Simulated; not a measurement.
## Relaxation of Ga2Cu

Method: DFT PBEsol, scalar-relativistic, plane waves, PAW. Run with 420 eV cutoff, 16×16×8 k-mesh, Gaussian smearing of 0.10 eV, no spin polarisation.

What was changed: biaxial strain in the a-b plane, c and atoms relaxed: -4.5 %.

Input:

```yaml
crystal:
  lattice:
    - [2.6778754252, 0.0, 0.0]
    - [0.0, 2.6778754252, 0.0]
    - [0.0, 0.0, 5.8976148969]
  atoms:
    - { symbol: Ga, position: [0.5, 0.5, 0.2881200007] }
    - { symbol: Ga, position: [0.5, 0.5, 0.7118799993] }
    - { symbol: Cu, position: [0.0, 0.0, 0.0] }
basis:
  ecutwfc: 420
kpoints:
  mp_grid: { grid: [16, 16, 8] }
hamiltonian:
  xc: pbesol
scf:
  occupations: { method: gaussian, width: 0.1 }
output:
  forces: true
  stress: true
  eigenvalues: true
relax:
  adjacent_minimum: "off"
  f_tol: 0.008
  max_steps: 40
  cell: { stress_tol: 0.05, fix: [a, b, gamma] }
```

F is the free energy. Steps run on the plane waves of an earlier cell, but the last one, and at times one on the way, on a freshly chosen basis, so a repeated geometry can differ a little in energy. The held parts of the cell keep their stress, so P needn't end at zero.

Steps:

```
step F − F(1) (eV) largest force component (eV/Å) V (Å³/atom) P (GPa)
   1         0.0000                           0.183       14.097     6.68
   2        -0.0022                           0.063       14.115     6.34
   3        -0.0026                           0.002       14.146     5.97
   4        -0.0026                           0.000       14.152     5.92
   5        -0.0027                           0.000       14.152     5.92
```

Relaxed structure:

```
CELL_PARAMETERS angstrom
2.67788 0.00000 0.00000
0.00000 2.67788 0.00000
0.00000 0.00000 5.92042
ATOMIC_POSITIONS crystal
Ga 0.50000 0.50000 0.29033
Ga 0.50000 0.50000 0.70967
Cu 0.00000 0.00000 0.00000
```

Symmetry: P4/mmm, No. 123, tetragonal system. The conventional cell has a = 2.678 Å, b = 2.678 Å, c = 5.920 Å, α = 90.00°, β = 90.00°, γ = 90.00°. Around Ga (site symmetry 4mm) lie 5 Ga at 2.48 to 2.68 Å and 4 Cu at 2.56 Å. Around Cu (site symmetry 4/mmm) lie 8 Ga at 2.56 Å and 4 Cu at 2.68 Å.

The run converged. The run took of the order of 40 core-seconds.